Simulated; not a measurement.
# FeAgO2 (R-3m): notebook

Aim: see how the results for FeAgO2 move with the level of theory and the settings. Levels: BLYP, PBE. Tasks: relaxation of cell and atoms, single point.

All numbers are computed with an electronic-structure code; they aren't measurements. Logs are shortened: lines on timing, memory, paths and dates and some standing lists are left out, and cuts for length are marked.

## 1. The crystal as given

Symmetry: R-3m, No. 166, trigonal system. The conventional cell has a = 3.039 Å, b = 3.039 Å, c = 18.590 Å, α = 90.00°, β = 90.00°, γ = 120.00°. Around Ag (site symmetry -3m) lie 2 O at 2.07 Å. Fe (site symmetry -3m) has 6 O at 2.04 Å as nearest neighbours. O (site symmetry 3m) has 3 Fe at 2.04 Å and 1 Ag at 2.07 Å as nearest neighbours.

## 2. Relaxation of cell and atoms, BLYP, collinear spin, ferromagnetic start

The input, input.yaml:

```yaml
crystal:
  lattice:
    - [1.51955, 0.8773126015, 6.1966666667]
    - [-1.51955, 0.8773126015, 6.1966666667]
    - [0.0, -1.7546252031, 6.1966666667]
  atoms:
    - { symbol: Ag, position: [0.0, 0.0, 0.0] }
    - { symbol: Fe, position: [0.5, 0.5, 0.5], spin: 3.0 }
    - { symbol: O, position: [0.8888, 0.8888, 0.8888] }
    - { symbol: O, position: [0.1112, 0.1112, 0.1112] }
hamiltonian:
  xc: blyp
  pseudopotentials: { kind: paw }
magnetization:
  spin_polarized: true
kpoints:
  mp_grid: { grid: [10, 10, 10] }
scf:
  occupations: { method: fermi_dirac, width: 0.05 }
output:
  forces: true
  stress: true
relax:
  f_tol: 0.01
  max_steps: 40
  cell: { stress_tol: 0.05 }
```

Potentials or basis: built-in PAW.

Launch:

```
$ dft run input.yaml --threads 2 --pin off --max-ram 5632MiB --backend cpu --events-out ev --progress --plain --runs-dir out
```

Standard output:

```text
Warning: RAYON_NUM_THREADS=2 ignored (pool sized by the plan → 2); use --threads N
basis.fft_grid_basis auto: the FFT boxes are laid along the combinations [[1, 0, -1], [0, 1, -1], [0, 0, 1]] of the cell's own vectors, 3.039, 3.039 and 6.440 Å long. The dense box has 24×24×45 points. Along the cell's own vectors, as sized, it would have 45×45×45, 3.52 times as many. Of the 12 symmetry operations that the crystal satisfies within crystal.symmetry.tolerance (time reversal apart; of a slab, those that keep its plane) the dense box along the cell's own vectors carries 12, and the one as laid loses 8 of those. basis.fft_grid_basis: typed keeps the cell's own vectors: state it where this run's energies or levels are differenced outside the engine with another run's, or held beside a run that keeps those vectors.
Engine: dft, aarch64-unknown-linux-gnu
Pseudopotentials: kind: paw
Pseudopotential: Ag, paw, valence charge 19, recommended cutoff 420 eV (normal), Ag.paw
Pseudopotential: Fe, paw, valence charge 16, recommended cutoff 420 eV (normal), Fe.paw
Pseudopotential: O, paw, valence charge 6, recommended cutoff 420 eV (normal), O.paw
Functional definition: BLYP
  parameter beta = 0.0042
  parameter a = 0.04918
  parameter b = 0.132
  parameter c = 0.2533
  parameter d = 0.349
  exchange = b88_x(beta = beta)
  correlation = lyp_c(a = a, b = b, c = c, d = d)
Crystal: 4 atoms, lattice volume = 49.565 Å³
Basis set: ecut = 420 eV, 951 PW (Γ), FFT grids on a1−a3, a2−a3, a3, exchange–correlation on 48×48×90 points (8 copies of the dense FFT grid, shifted against one another)
Bands: 30, of which v1, the nominal top of the filled ones, is band 24 counted from 1 (23 counted from 0)
Symmetry: 12 space group operations
Space group: R-3m (ITA 166), of the structure as read, at distance tolerance 3.7e-5 Å
Magnetic group: BNS 166.97 (UNI 1327), of the structure as read, at distance tolerance 3.7e-5 Å
k-points: 116 of 1000
Non-local potential: Ag, projectors of the file, l = 0: 3, l = 1: 2, l = 2: 2, l = 3: 1
Non-local potential: Fe, projectors of the file, l = 0: 3, l = 1: 2, l = 2: 3, l = 3: 1
Non-local potential: O, projectors of the file, l = 0: 2, l = 1: 2, l = 2: 1
PAW form: soft (Blöchl's): semilocal exchange-correlation on the pseudo side does not see the compensation charge
PAW frozen core: Ag, regenerated for the run's functional, and the local potential with it (the file was generated under x = pbe(κ = 0.804, μ = 0.2195149727645171), c = pbe(β = 0.06672455060314922))
PAW frozen core: Fe, regenerated for the run's functional, and the local potential with it (the file was generated under x = pbe(κ = 0.804, μ = 0.2195149727645171), c = pbe(β = 0.06672455060314922))
PAW frozen core: O, regenerated for the run's functional, and the local potential with it (the file was generated under x = pbe(κ = 0.804, μ = 0.2195149727645171), c = pbe(β = 0.06672455060314922))
PAW one-centre angular grid: Ag, 590 points (default); XC on 64 Gauss nodes
PAW one-centre angular grid: Fe, 590 points (default); XC on 64 Gauss nodes
PAW one-centre angular grid: O, 110 points (default); XC on 64 Gauss nodes
Initial density: superposition of atomic densities (chi_scale 0.1, normalization cell, long waves kept (reshape's long-wave potential 0.59 eV rms))
Starting moments: Σ|m| = 3 μB on 1 of 4 sites
Initial wavefunctions: pseudopotential atomic-orbital guess
Functional: x = b88, c = lyp
SCF iter   1: F=—  HF=-13231.235804 eV  |F-HF|=—  |Δ(HF+E_count)|=         —  Δρ=5.17e-2 (↑5.17e-2 ↓3.58e-2)  dr2=3.03e0  dr2_m=2.52e-1  M=3.117 μB ∫|m|=3.127 μB  β_m=0.30  ethr=3.10e-3  ⟨swp⟩=5.7  Hψ=24441  notcnv=0
Mixer restart at iter 1: flushing history
preconditioner: auto → Kerker (q_TF=auto, 2.704 Å⁻¹)  [metal: Δε(μ)=0.001 eV  Ē_g=10.783 eV  σ=0.050 eV  W_gap=0.00  n_scr=16 (ndim 8)  ℏωp=29.4 eV  f_vac=0.000  D(μ)=4.91/eV (n_scr^D=56)]
spin=Collinear: Kerker preconditioning applied to the charge; magnetization (m = ρ↑ − ρ↓) channel mixes plain (no charge-response kernel on spin).
SCF iter   2: F=—  HF=-13231.145621 eV  |F-HF|=—  |Δ(HF+E_count)|=   9.02e-2  Δρ=2.84e-2 (↑2.84e-2 ↓2.45e-2)  dr2=1.10e0  dr2_m=1.53e-1  M=3.201 μB ∫|m|=3.207 μB  β_m=0.45  ethr=3.10e-3  ⟨swp⟩=2.2  Hψ=10767  notcnv=0  defer=151
SCF iter   3: F=—  HF=-13231.129683 eV  |F-HF|=—  |Δ(HF+E_count)|=   1.59e-2  Δρ=1.48e-2 (↑1.48e-2 ↓1.21e-2)  dr2=3.56e-1  dr2_m=4.57e-2  M=3.299 μB ∫|m|=3.305 μB  β_m=0.62  ethr=2.34e-3  ⟨swp⟩=2.0  Hψ=8463  notcnv=0  defer=151
SCF iter   4: F=—  HF=-13231.110584 eV  |F-HF|=—  |Δ(HF+E_count)|=   1.91e-2  Δρ=5.99e-3 (↑4.11e-3 ↓5.99e-3)  dr2=9.57e-2  dr2_m=3.57e-3  M=3.431 μB ∫|m|=3.439 μB  β_m=0.64  ethr=7.58e-4  ⟨swp⟩=2.6  Hψ=12862  notcnv=0  defer=163
SCF iter   5: F=—  HF=-13231.136764 eV  |F-HF|=—  |Δ(HF+E_count)|=         —  Δρ=2.61e-2 (↑2.39e-2 ↓2.61e-2)  dr2=8.24e-2  dr2_m=2.57e-1  M=4.013 μB ∫|m|=4.016 μB  β_m=0.64  ethr=2.04e-4  ⟨swp⟩=2.1  Hψ=8256  notcnv=0  defer=163
Mixer restart at iter 5: flushing history
[... 97 lines left out ...]
Crystal: 4 atoms, lattice volume = 53.115 Å³
iter 1 solved again at ethr=1.71e-9 eV; its pass at ethr=3.10e-3 eV (dr2=8.02e-7 eV) is discarded
[... 8 lines left out ...]
SCF 7 converged in 7 iterations: F = -13231.213676 eV  dr2 = 1.44e-9
relax step   7: F+E_penalty+E_count = -13231.21367559 eV  Δ(F+E_penalty+E_count) = +1.365e-4 eV  max|allowed force component| = 4.530e-4 eV/Å  Δτ_max = 0.0006 Å  P = +0.001 GPa  Ω = 53.115 Å³  energy of the carried Pulay correction = -9.724e-4 eV  (7 SCF iters, dr2 threshold 1.41e-8 eV, accepted)
iter 1 solved again at ethr=6.05e-8 eV; its pass at ethr=3.10e-3 eV (dr2=2.85e-5 eV) is discarded
SCF iter   1: F=—  HF=-13231.214214 eV  |F-HF|=—  |Δ(HF+E_count)|=         —  Δρ=1.30e-4 (↑1.30e-4 ↓6.32e-5)  dr2=1.09e-6  dr2_m=7.33e-7  M=4.817 μB ∫|m|=4.822 μB  β_m=0.65  ethr=6.05e-8  ⟨swp⟩=3.0  Hψ=43053  notcnv=0
preconditioner: auto → none  [metal: Δε(μ)=0.007 eV  Ē_g=10.327 eV  σ=0.050 eV  W_gap=0.04  n_scr=4 (ndim 8)  ℏωp=28.4 eV  f_vac=0.043  D(μ)=2.27/eV (n_scr^D=22)]
SCF iter   2: F=—  HF=-13231.214601 eV  |F-HF|=—  |Δ(HF+E_count)|=   3.87e-4  Δρ=5.21e-5 (↑5.21e-5 ↓3.12e-5)  dr2=1.61e-6  dr2_m=8.37e-8  M=4.817 μB ∫|m|=4.822 μB  β_m=0.39  ethr=2.32e-9  ⟨swp⟩=2.0  Hψ=10573  notcnv=0
SCF iter   3: F=—  HF=-13231.214601 eV  |F-HF|=—  |Δ(HF+E_count)|=   3.49e-7  Δρ=4.50e-5 (↑4.50e-5 ↓2.12e-5)  dr2=7.90e-8  dr2_m=7.91e-8  M=4.817 μB ∫|m|=4.822 μB  β_m=0.49  ethr=2.32e-9  ⟨swp⟩=2.0  Hψ=10450  notcnv=0
SCF iter   4: F=—  HF=-13231.214653 eV  |F-HF|=—  |Δ(HF+E_count)|=   5.21e-5  Δρ=1.14e-5 (↑1.14e-5 ↓6.62e-6)  dr2=5.83e-8  dr2_m=8.24e-9  M=4.817 μB ∫|m|=4.822 μB  β_m=0.42  ethr=1.68e-10  ⟨swp⟩=2.0  Hψ=11623  notcnv=0
SCF iter   5: F=—  HF=-13231.214655 eV  |F-HF|=—  |Δ(HF+E_count)|=   2.38e-6  Δρ=3.74e-6 (↑3.74e-6 ↓3.42e-6)  dr2=1.61e-9  dr2_m=4.21e-9  M=4.817 μB ∫|m|=4.822 μB  β_m=0.71  ethr=1.24e-10  ⟨swp⟩=2.0  Hψ=9208  notcnv=0
SCF iter   6: F=—  HF=-13231.214655 eV  |F-HF|=—  |Δ(HF+E_count)|=   1.78e-7  Δρ=2.39e-6 (↑2.39e-6 ↓9.38e-7)  dr2=2.22e-9  dr2_m=8.45e-10  M=4.817 μB ∫|m|=4.822 μB  β_m=0.58  ethr=3.42e-12  ⟨swp⟩=2.0  Hψ=12574  notcnv=0
SCF iter   7: F=—  HF=-13231.214653 eV  |F-HF|=—  |Δ(HF+E_count)|=   2.13e-6  Δρ=6.37e-7 (↑5.41e-7 ↓6.37e-7)  dr2=2.24e-10  dr2_m=9.83e-11  M=4.817 μB ∫|m|=4.822 μB  β_m=0.69  ethr=3.42e-12  ⟨swp⟩=2.0  Hψ=12469  notcnv=0
SCF iter   8: F=—  HF=-13231.214653 eV  |F-HF|=—  |Δ(HF+E_count)|=   1.01e-9  Δρ=1.39e-7 (↑1.39e-7 ↓7.69e-8)  dr2=1.35e-11  dr2_m=2.02e-12  M=4.817 μB ∫|m|=4.822 μB  β_m=0.71  ethr=1.00e-12  ⟨swp⟩=2.0  Hψ=10545  notcnv=0
SCF iter   9: F=—  HF=-13231.214653 eV  |F-HF|=—  |Δ(HF+E_count)|=  4.18e-11  Δρ=5.47e-8 (↑5.47e-8 ↓4.06e-8)  dr2=4.42e-12  dr2_m=6.93e-13  M=4.817 μB ∫|m|=4.822 μB  β_m=0.67  ethr=1.00e-12  ⟨swp⟩=1.0  Hψ=6960  notcnv=0
SCF iter  10: F=-13231.214653 eV  HF=-13231.214653 eV  |F-HF|=1.27e-11  |Δ(HF+E_count)|=  7.28e-12  Δρ=1.87e-7 (↑4.72e-8 ↓1.87e-7)  dr2=1.82e-11  dr2_m=5.68e-12  M=4.817 μB ∫|m|=4.822 μB  ethr=1.00e-12  ⟨swp⟩=2.0  Hψ=18402  notcnv=0
SCF 8 converged in 10 iterations: F = -13231.214653 eV  dr2 = 1.82e-11
relax step   8: F+E_penalty+E_count = -13231.21465331 eV  Δ(F+E_penalty+E_count) = -9.777e-4 eV  max|allowed force component| = 4.454e-4 eV/Å  Δτ_max = 0.0000 Å  P = +0.012 GPa  Ω = 53.115 Å³  stress off target by 1.56e-2 GPa  SCF on the basis re-selected at this cell (its energy is not comparable with the rows above)  (10 SCF iters)
basis re-selected at this cell: Δ(F+E_penalty+E_count) = -9.777e-4 eV, ΔP = +0.011 GPa vs the last step (what re-selecting the basis moved, of the pressure what is left beyond the Pulay correction that the steps carried, after the strain that the cell walked since its last selection, with what the two solves' SCF thresholds leave and, on support functions, any second-order correction that the steps lacked; it is no measure of the basis error at this ecutwfc). This SCF's stress stands 1.56e-2 GPa from its target on what of the cell is left free (relax.cell.stress_tol is 5.00e-2 GPa) and its largest allowed force component is 4.45e-4 eV/Å (relax.f_tol is 1.00e-2 eV/Å): within both
SCF converged after 10 iterations
Magnetization: 4.8166 μB (25.9083 up, 21.0917 down)
Absolute magnetization: 4.8217 μB (∫|ρ↑−ρ↓|, with the PAW one-centre terms)
Spin contamination: 0.0153 ħ² per cell (⟨S²⟩ above its minimum at these occupations)
Per-site moments (μB) at R_I (Å): [(0.04870263156595393, 0.8764597243701654), (3.732702931744839, 0.8572415871526137), (0.33046781908644557, 0.8572415871526137), (0.33046781908644585, 0.8572415871526144)]
Free energy (F): -13231.214653 eV
Harris-Foulkes:  -13231.214653 eV  (|F-HF|=1.27e-11)
Internal energy: -13231.194959 eV  (E = F + TS)
E sigma→0 (E₀):  -13231.204806 eV
Entropy (-TS):   -0.019695 eV (-4.924 meV/atom)
Fermi energy:    10.998143 eV
--- Per-component energies (eV) ---
  E_band       = -665.562209
  E_kinetic    = 1209.641198
  E_local      = -5996.988007  (includes V_loc(G=0)·N_el)
  E_nonlocal   = 401.587159
  E_hartree    = 2528.993742
  E_xc         = -439.633422
  E_vxc        = -559.386412  (∫ρ·V_xc dr)
  E_paw        = -5618.301431  (= ΣΔE_a)
  E_vpaw       = -778.409134  (= ΣTr[D̂ρ^β])
  E_aug_tail   = 0.005669  (compensation charges beyond the density's cutoff)
  E_ewald      = -5316.599027
  E_core_change = 0.099158  (= ΣΔE_core)
  E_smearing   = -0.019695  (= −TS)
  E_closure    = 0.000000  (closes the sum)
  Σ components = -13231.214653   (vs F -13231.214653, Δ=0.00e0)
--- Forces (eV/Å), atoms counted from 1 ---
  atom   1  Ag    -0.00000000     0.00000000    -0.00000000
  atom   2  Fe     0.00000000     0.00000000     0.00000000
  atom   3  O      0.00000000    -0.00000000     0.00044538
  atom   4  O     -0.00000000     0.00000000    -0.00044538
  max |Σ_I F_I| component: 9.25e-18 eV/Å
--- Stress (GPa, compression-positive) ---
        0.015573       0.000000      -0.000000
        0.000000       0.015573       0.000000
       -0.000000       0.000000       0.003664
  P = ⅓ Tr σ = 0.0116 GPa (0.116 kbar)
--- Relaxed structure (6 steps of the walk, 6 accepted, 2 SCFs on fresh bases) ---
  F+E_penalty+E_count = -13231.21465331 eV   max|allowed force component| = 4.454e-4 eV/Å   (the final SCF, on the basis selected at the relaxed cell)
  cell:  # Å, volume = 53.1155 Å³
    - [1.5547837046654467, 0.8976547904031795, 6.3429375402260115]
    - [-1.5547837046654467, 0.8976547904031795, 6.3429375402260115]
    - [1.0730400677159553e-17, -1.7953095808575397, 6.342937540218768]
  atoms:
    - { symbol: Ag, position: [1.497178603187464e-31, 1.4989097733526978e-31, -2.997849885496103e-31] }
    - { symbol: Fe, position: [0.5, 0.49999999999999994, 0.5] }
    - { symbol: O, position: [0.8883403347695019, 0.8883403347695019, 0.8883403347695019] }
    - { symbol: O, position: [0.11165966523049803, 0.11165966523049803, 0.11165966523049804] }
```

It took 94 s on 2 threads of Arm Neoverse V1, shared host; peak memory 0.56 GiB.

Results:

| Quantity | Value |
| --- | --- |
| Free energy | -13231.2147 eV |
| Relaxed volume | 13.28 Å³/atom |
| Relaxed cell | a = 6.592 Å, b = 6.592 Å, c = 6.592 Å, α = 27.28°, β = 27.28°, γ = 27.28° |
| Space group after relaxing (to 0.05 Å) | R-3m (No. 166) |
| Energy gained by relaxing | 22.8 meV/atom |
| Ionic steps | 8 |
| Pressure after relaxing | 0.0 GPa |
| Net moment | 4.82 μB per cell |
| Absolute moment | 4.82 μB per cell |
| Site moments | Ag +0.05; Fe +3.73; O +0.33 μB |

The path:
| step | energy change (eV) | largest force (eV/Å) | volume (Å³) |
| --- | --- | --- | --- |
| 1 | 0.0000 | 0.0874 | 49.57 |
| 2 | -0.0629 | 0.1276 | 51.54 |
| 3 | -0.0730 | 0.0155 | 52.93 |
| 4 | -0.0733 | 0.0016 | 52.87 |
| 5 | -0.0908 | 0.0035 | 52.87 |
| 6 | -0.0904 | 0.0049 | 53.08 |
| 7 | -0.0903 | 0.0005 | 53.12 |
| 8 | -0.0912 | 0.0004 | 53.12 |

Final structure:
```cif
data_structure
_symmetry_space_group_name_H-M 'P 1'
_symmetry_Int_Tables_number 1
_cell_length_a 6.5921
_cell_length_b 6.5921
_cell_length_c 6.5921
_cell_angle_alpha 27.284
_cell_angle_beta 27.284
_cell_angle_gamma 27.284
_cell_volume 53.12
loop_
_atom_site_label
_atom_site_type_symbol
_atom_site_fract_x
_atom_site_fract_y
_atom_site_fract_z
_atom_site_occupancy
Ag1 Ag 0.00000 0.00000 0.00000 1
Fe1 Fe 0.50000 0.50000 0.50000 1
O1 O 0.88834 0.88834 0.88834 1
O2 O 0.11166 0.11166 0.11166 1
```

Caveat: the plane-wave basis is chosen anew once the cell has moved, so the energies of steps on either side of that aren't comparable; the pressure holds a Pulay correction of +0.6 GPa for the finite cutoff; a cell with one magnetic atom can't hold antiferromagnetic order, which such compounds often take; the PAW data sets come from PBE, with cores solved anew for the run's functional, which leaves a small shift of forces and pressure. Zero-point motion and thermal expansion aren't in these numbers.

## 3. Single point, PBE, collinear spin, ferromagnetic start

input.yaml: that of step 2 with these lines changed.

```diff
@@ -11,3 +11,3 @@
 hamiltonian:
-  xc: blyp
+  xc: pbe
   pseudopotentials: { kind: paw }
@@ -18,3 +18,3 @@
 scf:
-  occupations: { method: fermi_dirac, width: 0.05 }
+  occupations: { method: gaussian, width: 0.012 }
 output:
@@ -22,5 +22,2 @@
   stress: true
-relax:
-  f_tol: 0.01
-  max_steps: 40
-  cell: { stress_tol: 0.05 }
+  eigenvalues: true
```

Potentials or basis: built-in PAW.

Launch:

```
$ dft run input.yaml --threads 2 --pin off --max-ram 5632MiB --backend cpu --events-out ev --progress --plain --runs-dir out
```

It took 16 s on 2 threads of Arm Neoverse V1, shared host; peak memory 0.53 GiB.

It converged, with:

```yaml
Free_energy: -13204.0082 eV
Pressure: 4.2 GPa
Largest_force: 0.061 eV/Å
Band_gap_on_the_k_mesh: none (metal or under the smearing width)
Net_moment: 4.80 μB per cell
Absolute_moment: 4.80 μB per cell
Site_moments: Ag +0.05; Fe +3.71; O +0.31 μB
```

Forces on the atoms (eV/Å):
```
Ag   0.000  0.000  0.000
Fe   0.000  0.000  0.000
O    0.000  0.000  0.061
O    0.000  0.000 -0.061
```

Stress tensor (GPa, compression positive):
```
3.19 0.00 0.00
0.00 3.19 0.00
0.00 0.00 6.23
```

Levels at points of the mesh, in eV from the Fermi level:
Spin up:
```
              k point  band 23  band 24  band 25  band 26  band 27  band 28  band 29  band 30
   (0.00, 0.00, 0.00)    -2.54    -2.54     0.18     0.18     1.10     5.45     6.93    10.88
  (0.00, 0.00, -0.50)    -2.56    -1.01    -0.89    -0.23     2.55     5.79     8.81    10.68
 (0.00, -0.50, -0.50)    -2.75    -2.28    -0.04     0.09     2.63     6.43     8.25    10.07
(-0.50, -0.50, -0.50)    -1.81    -1.81    -0.09    -0.09     2.64     3.79     7.70    10.29
```
Spin down:
```csv
k point,band 18,band 19,band 20,band 21,band 22,band 23,band 24,band 25
"(0.00, 0.00, 0.00)",-2.95,-2.95,-1.98,-1.98,-0.02,-0.02,0.02,1.79
"(0.00, 0.00, -0.50)",-2.76,-2.70,-2.24,-0.79,-0.17,0.55,0.67,2.10
"(0.00, -0.50, -0.50)",-3.19,-2.82,-2.70,-1.40,0.17,0.55,0.69,2.12
"(-0.50, -0.50, -0.50)",-3.73,-3.73,-1.37,-1.37,-0.03,-0.03,0.71,2.57
```

Caveat: the pressure holds a Pulay correction of +0.5 GPa for the finite cutoff; a cell with one magnetic atom can't hold antiferromagnetic order, which such compounds often take; semilocal functionals often make such compounds metallic where correlation or magnetic order opens a gap, which also shifts bond lengths. With open d or f shells a metallic result of PBE can be an artefact of self-interaction; +U or a hybrid may open a gap.

## 4. Single point, PBE, collinear spin, ferromagnetic start

input.yaml: that of step 3 with these lines changed.

```diff
@@ -18,3 +18,3 @@
 scf:
-  occupations: { method: gaussian, width: 0.012 }
+  occupations: { method: gaussian, width: 0.013 }
 output:
```

Launch:

```
$ dft run input.yaml --threads 2 --pin off --max-ram 5632MiB --backend cpu --events-out ev --progress --plain --runs-dir out
```

Run time: 16 s. Hardware: 2 threads of Arm Neoverse V1, shared host; peak memory 0.52 GiB.

Results (log left out):

```
Free energy            : -13204.0082 eV
Pressure               : 4.2 GPa
Largest force          : 0.061 eV/Å
Band gap on the k mesh : none (metal or under the smearing width)
Net moment             : 4.80 μB per cell
Absolute moment        : 4.80 μB per cell
Site moments           : Ag +0.05; Fe +3.71; O +0.31 μB
```

Forces on the atoms (eV/Å):
```
Ag   0.000  0.000  0.000
Fe   0.000  0.000  0.000
O    0.000  0.000  0.061
O    0.000  0.000 -0.061
```

Stress tensor (GPa, compression positive):
```
3.19 0.00 0.00
0.00 3.19 0.00
0.00 0.00 6.23
```

Levels at points of the mesh, in eV from the Fermi level:
Spin up:
```
              k point  band 23  band 24  band 25  band 26  band 27  band 28  band 29  band 30
   (0.00, 0.00, 0.00)    -2.54    -2.54     0.18     0.18     1.10     5.45     6.93    10.88
  (0.00, 0.00, -0.50)    -2.56    -1.01    -0.89    -0.23     2.55     5.79     8.81    10.68
 (0.00, -0.50, -0.50)    -2.75    -2.28    -0.04     0.09     2.63     6.43     8.25    10.07
(-0.50, -0.50, -0.50)    -1.81    -1.81    -0.09    -0.09     2.64     3.79     7.70    10.29
```
Spin down:
```csv
k point,band 19,band 20,band 21,band 22,band 23,band 24
"(0.00, 0.00, 0.00)",-2.95,-1.98,-1.98,-0.02,-0.02,0.02
"(0.00, 0.00, -0.50)",-2.70,-2.24,-0.79,-0.17,0.55,0.67
"(0.00, -0.50, -0.50)",-2.82,-2.70,-1.40,0.17,0.55,0.69
"(-0.50, -0.50, -0.50)",-3.73,-1.37,-1.37,-0.03,-0.03,0.71
```

Caveat: the pressure holds a Pulay correction of +0.5 GPa for the finite cutoff; a cell with one magnetic atom can't hold antiferromagnetic order, which such compounds often take; semilocal functionals often make such compounds metallic where correlation or magnetic order opens a gap, which also shifts bond lengths. With open d or f shells a metallic result of PBE can be an artefact of self-interaction; +U or a hybrid may open a gap.

## 5. Summary

```tsv
task	level	cell	smearing	gap on the mesh (eV)	pressure (GPa)	moment (μB)	largest force (eV/Å)
relaxation of cell and atoms	BLYP	relaxed	fermi-dirac 0.05 eV	-	0.0	4.82	-
single point	PBE	as given	gaussian 0.012 eV	none	4.2	4.80	0.06
single point	PBE	as given	gaussian 0.013 eV	none	4.2	4.80	0.06
```

Alike in all rows: potentials or basis built-in PAW; spin collinear, ferromagnetic start; k mesh 10 × 10 × 10; cutoff (eV) 420.

Caveats: a cell with one magnetic atom can't hold antiferromagnetic order, which such compounds often take; semilocal functionals often make such compounds metallic where correlation or magnetic order opens a gap, which also shifts bond lengths (some runs); the plane-wave basis is chosen anew once the cell has moved, so the energies of steps on either side of that aren't comparable (some runs); the PAW data sets come from PBE, with cores solved anew for the run's functional, which leaves a small shift of forces and pressure (some runs).

Total energies depend on the potentials used, so only differences within one code and one set of settings carry meaning.
